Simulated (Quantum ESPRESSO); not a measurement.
A run of Quantum ESPRESSO 7.5:

File pw.in:

```
&CONTROL
  calculation = 'scf'
  prefix = 'pwscf'
  outdir = './tmp'
  pseudo_dir = './pseudo'
  tprnfor = .true.
  tstress = .true.
  disk_io = 'low'
/
&SYSTEM
  ibrav = 0
  nat = 2
  ntyp = 2
  ecutwfc = 82
  nbnd = 9
  occupations = 'smearing'
  smearing = 'fd'
  degauss = 0.00367493
  vdw_corr = 'grimme-d2'
/
&ELECTRONS
  conv_thr = 4d-10
  electron_maxstep = 120
  mixing_beta = 0.5
/
ATOMIC_SPECIES
Si    28.0850 Si.upf
C     12.0110 C.upf
CELL_PARAMETERS angstrom
   0.0000000000    2.1790000000    2.1790000000
   2.1790000000    0.0000000000    2.1790000000
   2.1790000000    2.1790000000    0.0000000000
ATOMIC_POSITIONS crystal
Si     0.0000000000    0.0000000000    0.0000000000
C      0.7500000000    0.7500000000    0.7500000000
K_POINTS automatic
6 6 6 1 1 1
```

Contents of relax.in:

```
&CONTROL
  calculation = 'vc-relax'
  prefix = 'pwscf'
  outdir = './tmp'
  pseudo_dir = './pseudo'
  tprnfor = .true.
  tstress = .true.
  disk_io = 'low'
  nstep = 40
  forc_conv_thr = 0.0001
  etot_conv_thr = 1d-06
/
&SYSTEM
  ibrav = 0
  nat = 2
  ntyp = 2
  ecutwfc = 82
  nbnd = 9
  occupations = 'smearing'
  smearing = 'fd'
  degauss = 0.00367493
  vdw_corr = 'grimme-d2'
/
&ELECTRONS
  conv_thr = 4d-10
  electron_maxstep = 120
  mixing_beta = 0.5
/
&IONS
  ion_dynamics = 'bfgs'
/
&CELL
  cell_dynamics = 'bfgs'
  press = 0
  press_conv_thr = 0.2
/
ATOMIC_SPECIES
Si    28.0850 Si.upf
C     12.0110 C.upf
CELL_PARAMETERS angstrom
   0.0000000000    2.1790000000    2.1790000000
   2.1790000000    0.0000000000    2.1790000000
   2.1790000000    2.1790000000    0.0000000000
ATOMIC_POSITIONS crystal
Si     0.0000000000    0.0000000000    0.0000000000
C      0.7500000000    0.7500000000    0.7500000000
K_POINTS automatic
6 6 6 1 1 1
```

File scf2.in:

```
&CONTROL
  calculation = 'scf'
  prefix = 'pwscf'
  outdir = './tmp'
  pseudo_dir = './pseudo'
  tprnfor = .true.
  tstress = .true.
  disk_io = 'low'
/
&SYSTEM
  ibrav = 0
  nat = 2
  ntyp = 2
  ecutwfc = 82
  nbnd = 9
  occupations = 'fixed'
  vdw_corr = 'grimme-d2'
/
&ELECTRONS
  conv_thr = 1d-13
  electron_maxstep = 120
  mixing_beta = 0.5
  startingpot = 'file'
  startingwfc = 'file'
/
ATOMIC_SPECIES
Si    28.0850 Si.upf
C     12.0110 C.upf
CELL_PARAMETERS angstrom
   0.0000000000    2.1772506853    2.1772506853
   2.1772506853    0.0000000000    2.1772506853
   2.1772506853    2.1772506853    0.0000000000
ATOMIC_POSITIONS crystal
Si     0.0000000000    0.0000000000    0.0000000000
C      0.7500000000    0.7500000000    0.7500000000
K_POINTS automatic
6 6 6 1 1 1
```

File ph.in:

```
phonons of SiC
&INPUTPH
  prefix = 'pwscf'
  outdir = './tmp'
  tr2_ph = 1d-16
  fildyn = 'dyn'
  niter_ph = 60
  alpha_mix(1) = 0.7
  epsil = .true.
/
0.0000000000 0.0000000000 0.0000000000
```

The input dynmat.in:

```
&INPUT
  fildyn = 'dyn'
  asr = 'crystal'
  lperm = .true.
  filout = 'dynmat.disp'
  fileig = 'dynmat.eig'
/
```

dynmat_lo.in

```
&INPUT
  fildyn = 'dyn'
  asr = 'crystal'
  filout = 'dynmat_lo.disp'
  fileig = 'dynmat_lo.eig'
  q(1) = 0
  q(2) = 0
  q(3) = 1
/
```

Potentials or basis: PseudoDojo 0.4.1 SR PBE standard.

Command:

```console
$ OMP_NUM_THREADS=1 pw.x -in pw.in > pw.out
$ OMP_NUM_THREADS=1 pw.x -in relax.in > relax.out
$ OMP_NUM_THREADS=1 pw.x -in scf2.in > scf2.out
$ OMP_NUM_THREADS=1 ph.x -in ph.in > ph.out
$ OMP_NUM_THREADS=1 dynmat.x -in dynmat.in > dynmat.out
$ OMP_NUM_THREADS=1 dynmat.x -in dynmat_lo.in > dynmat_lo.out
```

Hardware: 1 thread of Intel(R) Xeon(R) Platinum 8488C (Sapphire Rapids), with other jobs on the host.

Task: How long does it take, and how much memory?

Result: Wall time 110 s on 1 thread of Intel(R) Xeon(R) Platinum 8488C (Sapphire Rapids), on a shared host, peak memory 0.06 GiB. Counts: scf iterations 41, k pools 1, bands 9, ion steps 3, k points 28, g dense 14067.
